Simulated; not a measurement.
Input and command of a calculation (plane waves; scalar-relativistic PAW potentials unless the input names others):

```yaml
crystal:
  lattice:
    - [2.2995083466, 1.3276217628, 7.4950129738]
    - [-2.2995083466, 1.3276217628, 7.4950129738]
    - [0.0, -2.655243526, 7.4950129737]
  atoms:
    - { symbol: Cd, position: [1.0468174091, 1.0468174091, 0.9055874254] }
    - { symbol: Hg, position: [0.499960314, 0.499960314, 0.499960314] }
    - { symbol: Te, position: [0.1248852261, 0.1248852261, 0.1248852261] }
    - { symbol: Te, position: [0.625413712, 0.625413712, 0.625413712] }
basis:
  ecutrho_ratio: 8
kpoints:
  mp_grid: { grid: [12, 12, 12] }
hamiltonian:
  xc: rpbe
scf:
  occupations: { method: gaussian, width: 0.15 }
output:
  forces: true
  eigenvalues: true
  stress: true
```

```bash
dft run input.yaml --threads 1 --pin off --max-ram 2560MiB --backend cpu --events-out ev --progress --plain --runs-dir out
```

Abridged log:
```
Pseudopotentials: kind: paw
Pseudopotential: Cd, paw, valence charge 20, recommended cutoff 420 eV (normal)
Pseudopotential: Hg, paw, valence charge 20, recommended cutoff 420 eV (normal)
Pseudopotential: Te, paw, valence charge 16, recommended cutoff 420 eV (normal)
Functional definition: RPBE
Crystal: 4 atoms, lattice volume = 137.288 Å³
Basis set: ecut = 420 eV, 2713 PW (Γ), FFT grids on a1−a3, a2−a3, a3, exchange–correlation on 90×90×160 points (8 copies of the dense FFT grid, shifted against one another)
Bands: 44, of which v1, the nominal top of the filled ones, is band 36 counted from 1 (35 counted from 0)
Symmetry: 2 space group operations
Space group: Cm (ITA 8), of the structure as read, at distance tolerance 5.2e-5 Å
k-points: 476 of 1728 (time reversal used)
Initial density: superposition of atomic densities (neutral atoms: chi_scale 0, normalization atom), corrected by the library's trained network
Initial wavefunctions: pseudopotential atomic-orbital guess
Functional: x = rpbe, c = pbe(β = 0.06672455)
SCF iter   1: F=—  HF=-36069.420702 eV  |F-HF|=—  |Δ(HF+E_count)|=         —  Δρ=2.35e-3  dr2=6.64e-3  ethr=1.77e-3  ⟨swp⟩=8.4  Hψ=87784  notcnv=0
SCF iter   2: F=—  HF=-36069.420436 eV  |F-HF|=—  |Δ(HF+E_count)|=   2.66e-4  Δρ=7.39e-4  dr2=6.17e-4  ethr=9.22e-6  ⟨swp⟩=3.1  Hψ=46689  notcnv=0
SCF iter   3: F=—  HF=-36069.420702 eV  |F-HF|=—  |Δ(HF+E_count)|=   2.67e-4  Δρ=3.60e-4  dr2=1.30e-4  ethr=8.56e-7  ⟨swp⟩=2.0  Hψ=22810  notcnv=0
automatic band count: iteration 3 solves 43 bands in place of 44: the levels show a gap, and the empty bands left out lie too high to hold charge; the band table lists the bands solved (type scf.n_extra_bands for more)
SCF iter   4: F=—  HF=-36069.420865 eV  |F-HF|=—  |Δ(HF+E_count)|=   1.62e-4  Δρ=7.84e-5  dr2=1.36e-5  ethr=1.80e-7  ⟨swp⟩=2.0  Hψ=28263  notcnv=0
SCF iter   5: F=—  HF=-36069.421009 eV  |F-HF|=—  |Δ(HF+E_count)|=   1.45e-4  Δρ=3.37e-5  dr2=2.68e-6  ethr=1.89e-8  ⟨swp⟩=2.0  Hψ=28263  notcnv=0
SCF iter   6: F=—  HF=-36069.421014 eV  |F-HF|=—  |Δ(HF+E_count)|=   4.64e-6  Δρ=1.17e-5  dr2=2.96e-7  ethr=3.72e-9  ⟨swp⟩=2.0  Hψ=28263  notcnv=0
SCF iter   7: F=-36069.421015 eV  HF=-36069.421015 eV  |F-HF|=1.28e-7  |Δ(HF+E_count)|=   9.43e-7  Δρ=5.39e-6  dr2=3.98e-8  ethr=1.39e-10  ⟨swp⟩=9.3  Hψ=92446  notcnv=0
SCF 1 converged in 7 iterations: F = -36069.421015 eV  dr2 = 3.98e-8
SCF converged after 7 iterations
Free energy (F): -36069.421015 eV
Harris-Foulkes:  -36069.421015 eV  (|F-HF|=1.28e-7)
Internal energy: -36069.420706 eV  (E = F + TS)
E sigma→0 (E₀):  -36069.420861 eV
Entropy (-TS):   -0.000309 eV (-0.077 meV/atom)
Fermi energy:    8.206127 eV
--- Forces (eV/Å), atoms counted from 1 ---
  atom   1  Cd     0.00000000    -1.09778527     0.47011029
  atom   2  Hg     0.00000000    -0.02222969    -0.00628185
  atom   3  Te     0.00000000    -0.00755995    -0.12315459
  atom   4  Te     0.00000000     1.12752447    -0.34066811
--- Stress (GPa, compression-positive) ---
        7.386591       0.000000       0.000000
        0.000000       3.238590      -0.938012
        0.000000      -0.938012       4.267537
  P = ⅓ Tr σ = 4.9642 GPa (49.642 kbar)
```

Apart from outputs and empty bands, the input differs from a reference run on usual settings in basis.ecutrho_ratio: not typed → 8; hamiltonian.xc: "pbesol" → "rpbe"; basis.ecutwfc: 420 → not typed. The reference, at the same geometry (not necessarily relaxed), gave pressure 0.80 GPa, largest force 1.117 eV/Å, no gap on the mesh. This run converged in 7 SCF iterations (reference: 7) with a total energy on another zero, pressure 4.96 GPa, largest force 1.194 eV/Å, no gap on the mesh.

Time: 51 s on 1 thread of AMD EPYC 9R45 96-Core Processor (Zen 5), on a shared host, peak memory 2 GiB.